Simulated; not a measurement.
A plane-wave DFT run (scalar-relativistic PAW potentials unless the input names others): input and command.

```yaml
crystal:
  lattice:
    - [0.0, 3.1920045386, 3.1920045386]
    - [3.1920045386, 0.0, 3.1920045386]
    - [3.1920045386, 3.1920045386, 0.0]
  atoms:
    - { symbol: Xx, position: [0.25, 0.25, 0.25] }
    - { symbol: Na, position: [0.75, 0.75, 0.75] }
    - { symbol: S, position: [0.0, 0.0, 0.0] }
basis:
  ecutwfc: 420
kpoints:
  mp_grid: { grid: [8, 8, 8] }
hamiltonian:
  xc: lda
scf:
  occupations: { method: fixed }
  max_iter: 50
output:
  forces: true
  eigenvalues: true
  stress: true
```

```bash
dft run input.yaml --threads 1 --pin off --max-ram 1228MiB --backend cpu --events-out ev --progress --plain --runs-dir out
```

Q: What will the program do with this input?

A: The program refuses it, because of an unknown element (crystal.atoms[0].symbol: "Na" → "Xx"). With the sound run's settings it is accepted.

Abridged log:
```
Error: YAML parse error: error: line 7 column 17: `Xx` is not an element symbol (H … Og, case-exact)
 --> <input>:7:17
  |
5 |     - [3.1920045386, 3.1920045386, 0.0]
6 |   atoms:
7 |     - { symbol: Xx, position: [0.25, 0.25, 0.25] }
  |                 ^ `Xx` is not an element symbol (H … Og, case-exact)
8 |     - { symbol: Na, position: [0.75, 0.75, 0.75] }
9 |     - { symbol: S, position: [0.0, 0.0, 0.0] }
  |
```